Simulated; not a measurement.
# ZrN, space group P6_3/mmc: a convergence test of the k-point mesh

With the program through its Python package.

At the Python prompt:
```pycon
>>> import dft as az
>>> XC = 'pbesol'
>>> FILLING = 'cold'
>>> SMEARING_WIDTH = 0.1
>>> structure = (
...     az.Lattice.of((3.18725, 0.0, 0.0), (-1.59362, 2.76024, 0.0), (0.0, 0.0, 5.49017))
...     .atom('Zr', (1 / 3, 2 / 3, 0.25))
...     .atom('Zr', (2 / 3, 1 / 3, 0.75))
...     .atom('N', (0.0, 0.0, 0.0))
...     .atom('N', (0.0, 0.0, 0.5))
... )
>>> setup = structure.calculation()
>>> setup = setup.functional(XC)
>>> setup = setup.pseudopotentials('paw').occupations(FILLING, width=SMEARING_WIDTH)
>>> rows = []
>>> for value in [0.9, 0.7, 0.55, 0.45, 0.35]:
...     rep = setup.kpoints(spacing=value).run(threads=1, backend='cpu').report
...     rows.append((value, rep['free_energy_ev'] / len(rep['lattice']['sites']), rep['n_iterations'], rep['n_kpoints']))
...
DeckWarning: basis.ecutwfc = 420 eV, auto-derived from the records' recommended cutoffs: set by Zr (normal level)
>>> print('spacing (1/A)   F/atom (eV)    iterations      k-points')
spacing (1/A)   F/atom (eV)    iterations      k-points
>>> for row in rows:
...     print(f'{str(row[0]):>12s}  {row[1]:12.5f}  {row[2]:12d}  {row[3]:12d}')
...
         0.9   -2255.34720             6             6
         0.7   -2255.35610             6             8
        0.55   -2255.44790             6            10
        0.45   -2255.43931             6            14
        0.35   -2255.43101             6            24
>>> # differences from the last row
>>> for row in rows[:-1]:
...     shift = 1000 * (row[1] - rows[-1][1])
...     print(f'{row[0]}: {shift:+.2f} meV/atom' + ('  (within 2 meV)' if abs(shift) < 2 else ''))
...
0.9: +83.81 meV/atom
0.7: +74.92 meV/atom
0.55: -16.88 meV/atom
0.45: -8.30 meV/atom
```

Notes:
- Spin is left out of this run.
- This cell is a computed structure, which may not be the phase found in nature.
- Warnings are shown shortened and without file and line.
- Shifts are counted from the finest mesh, which is itself no proven limit.
- The whole script took 4.3 s on 1 thread of Arm Neoverse V1 (shared host), peak memory 0.37 GiB.
